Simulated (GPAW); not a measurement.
Crystal: InTe.

```
CELL_PARAMETERS angstrom
0.00000 3.08000 3.08000
3.08000 0.00000 3.08000
3.08000 3.08000 0.00000
ATOMIC_POSITIONS crystal
Te 0.50000 0.50000 0.50000
In 0.00000 0.00000 0.00000
```

| Item | Value |
| --- | --- |
| Program | GPAW 26.7.0 |
| Task | relaxation of cell and atoms |
| Functional | PBEsol |
| Dispersion | D3(BJ) |
| Potentials or basis | PAW data sets generated in the run's folder for this functional |
| Cutoff | 600 eV |
| Basis | pw |
| k mesh | 8 × 8 × 8 |
| Occupations | fermi-dirac, width 0.05 eV |
| Spin | no spin polarisation |

At the start: pressure -2.4 GPa; volume 29.22 Å³/atom.

How do energy, volume and symmetry change on relaxing?

Over 4 steps the energy falls by 10.9 meV/atom and the volume is 27.83 Å³/atom (-4.8 %); space group Fm-3m (No. 225, to 0.05 Å).

Step by step:
```tsv
step	energy change (eV)	largest force (eV/Å)	pressure (GPa)	volume (Å³)
1	0.0000	0.0000	-2.41	58.44
2	-0.0074	0.0000	-1.99	57.89
3	-0.0216	0.0000	0.19	55.46
4	-0.0217	0.0000	-0.01	55.66
```

Final structure:
```
Te In
1.0
     0.00000    3.03042    3.03042
     3.03042    0.00000    3.03042
     3.03042    3.03042    0.00000
Te In
1 1
Direct
  0.50000 0.50000 0.50000
  0.00000 0.00000 0.00000
```

Caveat: the real-space grid changes only in steps as the cell moves; pairwise dispersion overbinds metals, which lowers pressure and volume.

The PBEsol+D3(BJ) cell relaxation behind this (2 atoms in its input) took 68 s of wall time on one thread of Arm Neoverse V1. The host was shared with other jobs, which can slow a run.
